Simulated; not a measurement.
# In: the effect of functional

Crystal: In.

```
In
1.0
    -1.60350    1.60350    2.44027
     1.60350   -1.60350    2.44027
     1.60350    1.60350   -2.44027
In
1
Direct
  0.00000 0.00000 0.00000
```

The cell isn't the ideal one: volume scaled by 0.96.

Alike in all runs:

| Item | Value |
| --- | --- |
| Program | unnamed code |
| Task | single point |
| Potentials or basis | all-electron LAPW, scalar-relativistic |
| Basis error allowed | 0.001 eV/atom |
| k mesh | 11 × 11 × 11 |
| Occupations | fermi-dirac, width 0.05 eV |
| Spin | no spin polarisation |

| functional | cutoff | pressure (GPa) |
| --- | --- | --- |
| LDA | 186 eV (chosen from the basis error) | -0.9 |
| PBEsol | 185 eV (chosen from the basis error) | 0.9 |
| r2SCAN | 185 eV (chosen from the basis error) | ? |

What does the run with functional r2SCAN give?

Pressure 2.2 GPa.

Wall time of the runs: LDA single point, 5.9 s; PBEsol single point, 6.2 s; r2SCAN single point, 7.4 s. They ran on one thread of Intel Xeon Platinum 8488C (Sapphire Rapids). This isn't a like-for-like benchmark. The hosts were shared with other jobs. The program was a development build.
